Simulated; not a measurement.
A plane-wave DFT run (scalar-relativistic PAW potentials unless the input names others): input and command.

```yaml
crystal:
  lattice:
    - [4.0528865322, 1.6e-09, 0.0255585613]
    - [2.3e-09, 5.7317610703, -7.144e-07]
    - [-2.0174625096, 1.4329400893, 1.420418742]
  atoms:
    - { symbol: Al, position: [0.0, 0.5, 0.0] }
    - { symbol: Al, position: [0.0, 0.0, 0.0] }
basis:
  ecutwfc: 30
kpoints:
  mp_grid: { grid: [9, 6, 24] }
hamiltonian:
  xc: pbe
scf:
  occupations: { method: gaussian, width: 0.1 }
  max_iter: 100
output:
  forces: true
  eigenvalues: true
  stress: true
```

```bash
dft run input.yaml --threads 4 --pin off --max-ram 8192MiB --backend cpu --events-out ev --progress --plain --runs-dir out
```

Abridged log:
```
Basis set: ecut = 30 eV, 15 PW (Γ), exchange–correlation on 16×24×16 points (8 copies of the dense FFT grid, shifted against one another)
Bands: 7, of which v1, the nominal top of the filled ones, is band 3 counted from 1 (2 counted from 0)
Symmetry: 4 space group operations
k-points: 650 of 1296
SCF iter   1: F=—  HF=-1070.123827 eV  |F-HF|=—  |Δ(HF+E_count)|=         —  Δρ=2.39e-2  dr2=1.27e-1  ethr=1.77e-3  ⟨swp⟩=1.0  Hψ=8085  notcnv=0
SCF iter   2: F=—  HF=-1070.156228 eV  |F-HF|=—  |Δ(HF+E_count)|=   3.24e-2  Δρ=1.48e-2  dr2=5.34e-2  ethr=1.77e-3  ⟨swp⟩=1.0  Hψ=8067  notcnv=0
SCF iter   3: F=—  HF=-1070.173796 eV  |F-HF|=—  |Δ(HF+E_count)|=   1.76e-2  Δρ=5.38e-4  dr2=1.14e-4  ethr=8.90e-4  ⟨swp⟩=1.0  Hψ=4441  notcnv=0
SCF iter   4: F=—  HF=-1070.173717 eV  |F-HF|=—  |Δ(HF+E_count)|=   7.97e-5  Δρ=4.01e-5  dr2=4.42e-7  ethr=1.90e-6  ⟨swp⟩=1.7  Hψ=5516  notcnv=0
SCF iter   5: F=—  HF=-1070.159336 eV  |F-HF|=—  |Δ(HF+E_count)|=   1.44e-2  Δρ=1.03e-4  dr2=4.15e-6  ethr=7.36e-9  ⟨swp⟩=2.2  Hψ=6582  notcnv=0
SCF iter   6: F=—  HF=-1070.159336 eV  |F-HF|=—  |Δ(HF+E_count)|=   1.57e-7  Δρ=9.65e-5  dr2=3.61e-6  ethr=7.36e-9  ⟨swp⟩=1.0  Hψ=4442  notcnv=0
SCF iter   7: F=-1070.159335 eV  HF=-1070.159335 eV  |F-HF|=7.65e-9  |Δ(HF+E_count)|=   1.04e-6  Δρ=8.04e-6  dr2=2.47e-8  ethr=1.67e-9  ⟨swp⟩=1.7  Hψ=13752  notcnv=0
SCF 1 converged in 7 iterations: F = -1070.159335 eV  dr2 = 2.47e-8
SCF converged after 7 iterations
Free energy (F): -1070.159335 eV
Harris-Foulkes:  -1070.159335 eV  (|F-HF|=7.65e-9)
Internal energy: -1070.155658 eV  (E = F + TS)
E sigma→0 (E₀):  -1070.157496 eV
Entropy (-TS):   -0.003677 eV (-1.838 meV/atom)
Fermi energy:    9.093935 eV
--- Forces (eV/Å), atoms counted from 1 ---
  atom   1  Al     0.00000000     0.00000000     0.00000000
  atom   2  Al     0.00000000     0.00000000     0.00000000
--- Stress (GPa, compression-positive) ---
        7.738885       0.003430      -1.638274
        0.003430       9.667120       0.020005
       -1.638273       0.020005       9.699679
  P = ⅓ Tr σ = 9.0352 GPa (90.352 kbar)
```

Question: Find the fault.

Answer: The fault is a cutoff far too low (basis.ecutwfc: 420 → 30, the first being the value of the sound run). Setting it back cures it. The log, from which this was withheld above, says: «Warning: basis.ecutwfc = 30 eV is below the records' recommended 420 eV, and the density's cutoff is lower with it unless basis.ecutrho_ratio is high enough to keep the records' density cutoff: compare with a run at a higher cutoff» The run converged all the same, with an energy at zero smearing 2.4 eV/atom above the reference's, pressure 9.04 GPa, largest force 0.000 eV/Å, no gap on the mesh, so convergence alone doesn't show that an input is right. A reference run on usual settings, whose relaxation ended at this geometry, converged, and the end of its own relaxation has pressure -0.59 GPa, largest force 0.000 eV/Å, no gap on the mesh (its cell was held, or driven to that pressure on purpose).

Time: 0.36 s on 4 threads of Arm Neoverse V2, on a shared host, peak memory 0.23 GiB.